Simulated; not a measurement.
Set up this calculation, as the native input.

```yaml
Task: single point
Functional: PBE
Potentials_or_basis: built-in PAW
Cutoff: "420 eV (not typed: the program's choice for these potentials)"
k_mesh: 8 × 8 × 3
Occupations: fermi-dirac, width 0.05 eV
Spin: no spin polarisation
```

Na3Cl:

```
Cl Na
1.0
     3.48642    0.00000    0.00000
     0.00000    3.48642    0.00000
     0.00000    0.00000    9.48697
Cl Na
1 3
Direct
  0.00000 0.00000 0.00000
  0.50000 0.50000 0.17433
  0.50000 0.50000 0.82567
  0.00000 0.00000 0.50000
```

The cell comes from a database or a generator and needn't be the stable form of this composition.

These files were run (other wordings do the same):

input.yaml

```yaml
crystal:
  lattice:
    - [3.48641635, 0.0, 0.0]
    - [0.0, 3.48641635, 0.0]
    - [0.0, 0.0, 9.48696523]
  atoms:
    - { symbol: Cl, position: [0.0, 0.0, 0.0] }
    - { symbol: Na, position: [0.5, 0.5, 0.17433298] }
    - { symbol: Na, position: [0.5, 0.5, 0.82566702] }
    - { symbol: Na, position: [0.0, 0.0, 0.5] }
hamiltonian:
  xc: pbe
  pseudopotentials: { kind: paw }
kpoints:
  mp_grid: { grid: [8, 8, 3] }
scf:
  occupations: { method: fermi_dirac, width: 0.05 }
output:
  forces: true
  stress: true
  eigenvalues: true
```

Potentials or basis: built-in PAW.

Run with:

```bash
$ dft run input.yaml --threads 2 --pin off --max-ram 5120MiB --backend cpu --events-out ev --progress --plain --runs-dir out
```

It gave:

| Property | Result |
| --- | --- |
| Pressure | 0.7 GPa |
| Largest force | 0.127 eV/Å |
| Band gap on the k mesh | none (metal or under the smearing width) |

It took 1.6 s on 2 threads of Arm Neoverse V2, with other jobs on the host, peak memory 0.36 GiB.
